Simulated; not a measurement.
ScAg₂: strain energy, fitted

ScAg₂, I4/mmm, a = 3.568 Å, c = 8.966 Å. The structure is a Materials Project entry; whether it is the stable form wasn't checked. The program: PBE, PAW, 420 eV, Γ-centred 10×10×4 mesh on 6 atoms, Gaussian smearing 0.10 eV; no spin polarisation. Series: equal strain along all axes, cell held, atoms relaxed; x is the strain in per cent. y is the free energy over the unstrained cell, V0 = 19.027 Å³/atom.

| x (%) | y (meV/atom) |
| --- | --- |
| -3.0 | ? |
| -2.0 | 20.52 |
| -1.0 | 4.93 |
| 0.0 | 0.00 |
| 1.0 | 4.55 |
| 2.0 | 17.49 |
| 3.0 | 37.83 |

Fit y = c2 x² + c3 x³ to the other rows, turn c2 into a modulus, and predict the missing energy.

Least squares on the rows shown. y = 4.7561 x² − 0.18504 x³. In eV per unit strain² c2 is 47.56; the stiffness is B for this strain (E = 9/2 B V0 ε², shape held): 2 × 47.56 × 160.2 / (9 × 19.027) = 89 GPa. At x = -3.0 the fit asked for gives 47.80 meV/atom. The run gave 48.10 meV/atom, so the fit is 0.30 meV/atom too low, 0.62 % of the span of the series, against an rms of 0.03 meV/atom on the fitted rows. The row lies outside the fitted range. With a term in x⁴ added, a fit to the same known rows predicts 48.06 meV/atom, so most of the miss is curvature that the known rows already hold.

Wall time of the runs with 6 atoms in the input, where recorded: PBE single point, 12 s; PBE relaxation (6 runs), 71 s to 1.8 min each. They ran on one thread (processor not recorded). Launch command of the longest: `dft run input.yaml --threads 1 --pin off --max-ram 1331MiB --backend cpu --events-out ev --progress --plain --runs-dir out`. This isn't a like-for-like benchmark. The program was a development build.
